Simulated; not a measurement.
Runs of the program on SiRu. It takes space group Pm-3m (No. 221, cubic). Conventional cell: a = 2.916 Å, b = 2.916 Å, c = 2.916 Å, α = 90.00°, β = 90.00°, γ = 90.00°. Ru (site symmetry m-3m) has 8 Si at 2.53 Å as nearest neighbours. Si (site symmetry m-3m) is surrounded by 8 Ru at 2.53 Å. The cell comes from a database or a generator and needn't be the stable form of this composition.

```csv
task,level,potentials or basis,cell,k mesh,cutoff (eV),smearing,basis error allowed,mesh quality,gap on the mesh (eV),pressure (GPa)
single point,PBE,"all-electron LAPW, scalar-relativistic",as given,5 × 5 × 5,229,fermi-dirac 0.04 eV,0.002 eV/atom,coarse,0.64,5.3
single point,PBE,"all-electron LAPW, scalar-relativistic",as given,9 × 9 × 9,250,fermi-dirac 0.05 eV,0.001 eV/atom,not flagged,none,(a)
phonons,PBE,"all-electron LAPW, scalar-relativistic",as given,9 × 9 × 9,248,fermi-dirac 0.05 eV,0.002 eV/atom,not flagged,none,-
elastic constants,PBE,"all-electron LAPW, scalar-relativistic",as given,7 × 7 × 7,248,fermi-dirac 0.05 eV,0.002 eV/atom,coarse,none,6.7
phonons,PBEsol,all-electron PAW datasets made for the crystal,as given,9 × 9 × 9,280,fermi-dirac 0.05 eV,-,not flagged,none,-
single point,PBE,"all-electron LAPW, scalar-relativistic","atoms moved at random, drawn with an rms of 0.05 Å",9 × 9 × 9,270,fermi-dirac 0.05 eV,0.001 eV/atom,not flagged,none,6.5
```

Alike in all rows: no spin polarisation.

Question: Estimate the missing entries.

Answer: (a) 5.7.

Caveats: some runs use coarse meshes; an odd mesh through Γ misses points on the zone boundary, where band edges often lie (some runs); the cell is more than 3 GPa from zero pressure, which shifts response properties (some runs); the k mesh is thin for a metal, which can move the energy by tens of meV per atom (some runs); elastic constants of metals need much finer meshes, so these are rough (some runs).

A k mesh can miss the band edges, and the runs leave out spin-orbit coupling on Ru.

A gap of «none» marks a metal or a gap under the smearing width.

The runs don't all hold the same shells in valence.

Wall times: PBE single point (3 runs, 2 atoms), 2.1 to 84 s each; PBEsol phonon run, 14 s; PBE elastic-constant run (2 atoms), 30 s; PBE phonon run, 32 s. They ran on one thread of Arm Neoverse V1 or Arm Neoverse V2. Launch command: `dft run input.yaml --threads 1 --pin off --max-ram 3072MiB --backend cpu --events-out ev --progress --plain --runs-dir out`. This isn't a like-for-like benchmark. The hosts were shared with other jobs. The program was a development build.
